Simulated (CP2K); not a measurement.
Runs of CP2K 2026.2 on BiClO. It takes space group P4/nmm (No. 129, tetragonal). The conventional cell has a = 3.886 Å, b = 3.886 Å, c = 7.349 Å, α = 90.00°, β = 90.00°, γ = 90.00°. Bi (site symmetry 4mm) has 4 O at 2.31 Å as nearest neighbours. Cl (site symmetry 4mm) is surrounded by 5 Bi at 3.06 to 3.50 Å and 4 O at 3.24 Å and 4 Cl at 3.50 Å. Around O (site symmetry -4m2) lie 4 Bi at 2.31 Å. 

```csv
task,level,potentials or basis,cell,smearing,k points reduced by the point group,NGRIDS,CUTOFF of the grids,points a segment of the path (NPOINTS),bands added on the path,gap on the mesh (eV),pressure (GPa),relaxed volume (Å³/atom),largest force (eV/Å)
single point,PBE,"POTENTIAL_UZH Bi GTH-PBE-q5, Cl GTH-PBE-q7, O GTH-PBE-q6; TZVP-MOLOPT-PBE-GTH basis",as given,gaussian 0.014 eV,yes,4,600 Ry,-,-,2.57,6.2,-,0.71
band structure,r2SCAN,"POTENTIAL_UZH Bi GTH-SCAN-q5, Cl GTH-SCAN-q7, O GTH-SCAN-q6; TZVP-MOLOPT-SCAN-GTH basis",as given,fermi-dirac 0.05 eV,yes,4,850 Ry,8,4,(a),0.5,-,0.14
relaxation of cell and atoms,PBE,"POTENTIAL_UZH Bi GTH-PBE-q5, Cl GTH-PBE-q7, O GTH-PBE-q6; TZVP-MOLOPT-PBE-GTH basis",relaxed,fermi-dirac 0.05 eV,-,4,600 Ry,-,-,2.50,0.0,20.12,-
single point,PBE,"POTENTIAL_UZH Bi GTH-PBE-q5, Cl GTH-PBE-q7, O GTH-PBE-q6; TZVP-MOLOPT-PBE-GTH basis",as given,gaussian 0.012 eV,yes,5,600 Ry,-,-,2.57,6.2,-,0.71
relaxation of cell and atoms,PBE+D4,"POTENTIAL_UZH Bi GTH-PBE-q5, Cl GTH-PBE-q7, O GTH-PBE-q6; TZVP-MOLOPT-PBE-GTH basis",relaxed,fermi-dirac 0.05 eV,-,5,600 Ry,-,-,2.59,0.0,18.98,0.01
relaxation of cell and atoms,PBE+D3(BJ),"POTENTIAL_UZH Bi GTH-PBE-q5, Cl GTH-PBE-q7, O GTH-PBE-q6; TZVP-MOLOPT-PBE-GTH basis",relaxed,fermi-dirac 0.05 eV,-,4,600 Ry,-,-,2.59,0.0,(b),0.01
single point,PBE,"POTENTIAL_UZH Bi GTH-PBE-q5, Cl GTH-PBE-q7, O GTH-PBE-q6; TZVP-MOLOPT-PBE-GTH basis",as given,gaussian 0.011 eV,yes,5,600 Ry,-,-,2.57,6.2,-,0.71
```

Alike in all rows: no spin polarisation; k mesh 7 × 7 × 4.

Task: Fill in the values left out.

Result: (a) 2.87; (b) 18.99.

Caveats: spin-orbit coupling is left out, which as a rule narrows the gap of such compounds by several tenths of an eV; the basis of atomic orbitals isn't converged, which shifts pressures, moduli and gaps; an odd mesh through Γ misses points on the zone boundary, where band edges often lie (some runs); the forces don't sum to zero, a sign of grid noise (some runs).

A k mesh can miss the band edges, and the runs leave out spin-orbit coupling on Bi.

Wall times with 6 atoms in the input: PBE single point (3 runs), 33 to 37 s each; r2SCAN band structure, 2.8 min; PBE+D4 cell relaxation, 7 min; PBE+D3(BJ) cell relaxation, 7.2 min; PBE cell relaxation, 17 min. They ran on one thread of Arm Neoverse V2. Launch command of the longest: `OMP_NUM_THREADS=1 cp2k.psmp -i biclo_vcrelax.inp -o biclo_vcrelax.out`. The times give a sense of scale, and aren't a controlled comparison. The hosts were shared with other jobs.
